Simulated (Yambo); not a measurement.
A run of Yambo 5.3.0 is set up as follows.

The input optics3.in:

```
optics
chi
Chimod= "IP"
% BndsRnXd
 1 | 28 |
%
% LongDrXd
 1 | 1 | 0 |
%
% QpntsRXd
 1 | 1 |
%
% EnRngeXd
 0 | 10 | eV
%
% DmRngeXd
 0.3 | 0.3 | eV
%
ETStpsXd= 300
```

File scf.in:

```
&CONTROL
  calculation = 'scf'
  prefix = 'pwscf'
  outdir = './tmp'
  pseudo_dir = './pseudo'
/
&SYSTEM
  ibrav = 0
  nat = 2
  ntyp = 2
  ecutwfc = 90
  nbnd = 20
  occupations = 'smearing'
  smearing = 'fd'
  degauss = 0.00367493
  force_symmorphic = .true.
/
&ELECTRONS
  conv_thr = 4d-10
  electron_maxstep = 120
  mixing_beta = 0.5
/
ATOMIC_SPECIES
Hg   200.5920 Hg.upf
S     32.0600 S.upf
CELL_PARAMETERS angstrom
   0.0000000000    2.9258500000    2.9258500000
   2.9258500000    0.0000000000    2.9258500000
   2.9258500000    2.9258500000    0.0000000000
ATOMIC_POSITIONS crystal
Hg     0.0000000000    0.0000000000    0.0000000000
S      0.7500000000    0.7500000000    0.7500000000
K_POINTS automatic
8 8 8 0 0 0
```

nscf.in

```
&CONTROL
  calculation = 'nscf'
  prefix = 'pwscf'
  outdir = './tmp'
  pseudo_dir = './pseudo'
/
&SYSTEM
  ibrav = 0
  nat = 2
  ntyp = 2
  ecutwfc = 90
  nbnd = 33
  occupations = 'smearing'
  smearing = 'fd'
  degauss = 0.00367493
  force_symmorphic = .true.
/
&ELECTRONS
  conv_thr = 1d-08
  diago_full_acc = .true.
  diago_thr_init = 1d-06
/
ATOMIC_SPECIES
Hg   200.5920 Hg.upf
S     32.0600 S.upf
CELL_PARAMETERS angstrom
   0.0000000000    2.9258500000    2.9258500000
   2.9258500000    0.0000000000    2.9258500000
   2.9258500000    2.9258500000    0.0000000000
ATOMIC_POSITIONS crystal
Hg     0.0000000000    0.0000000000    0.0000000000
S      0.7500000000    0.7500000000    0.7500000000
K_POINTS automatic
8 8 8 0 0 0
```

Potentials or basis: PseudoDojo 0.5 SR PBE standard.

The run is started by

```console
$ OMP_NUM_THREADS=1 pw.x -in scf.in > scf.out
$ OMP_NUM_THREADS=1 pw.x -in nscf.in > nscf.out
$ cd tmp/pwscf.save; p2y; mv SAVE ../..; cd ../..
$ OMP_NUM_THREADS=1 yambo
$ OMP_NUM_THREADS=1 yambo -F optics3.in -J optics3 -C optics3_out
```

Question: Predict the band gap on the k mesh, mean-field level.

Answer: None (metal or under the smearing width).

Dielectric function (along the field direction of the input):
```csv
energy (eV),real part,imaginary part
0.27,12.79,1.71
0.50,11.92,3.18
0.74,11.34,4.23
1.00,8.80,5.41
1.24,7.98,3.84
1.51,8.78,3.96
1.74,8.30,4.92
2.01,7.39,4.75
2.24,7.85,4.92
2.51,6.93,6.50
2.74,5.05,5.79
3.01,5.68,4.85
3.24,5.52,5.83
3.51,4.02,5.44
3.75,4.06,4.51
3.98,4.58,4.16
4.25,4.90,4.71
4.48,4.42,5.06
4.75,4.23,4.44
4.98,5.11,4.51
5.25,5.28,5.87
5.48,4.49,6.89
5.75,2.85,6.91
5.99,2.47,6.06
6.25,2.68,6.00
6.49,2.53,6.35
6.76,1.85,6.59
6.99,1.42,6.67
7.22,0.62,6.53
7.49,0.31,6.39
7.73,-0.67,6.23
7.99,-1.18,5.25
8.23,-1.26,4.74
8.49,-1.35,4.10
8.73,-1.19,3.60
9.00,-0.98,3.50
9.23,-1.13,3.23
9.50,-0.90,2.99
9.73,-1.04,3.01
10.00,-1.18,2.59
```

Caveat: the intraband (Drude) term of the metal is left out; the ground state has no gap, which makes the many-body step unreliable; spectra need much finer meshes, so this one isn't converged; independent-particle spectra lack excitons. The run has no spin-orbit coupling, so splittings on Hg are missing.

The Yambo run behind this (2 atoms in its input) needed 3.2 s of wall time on one thread of Arm Neoverse V2. The host was shared with other jobs. The ground-state run before it isn't counted.
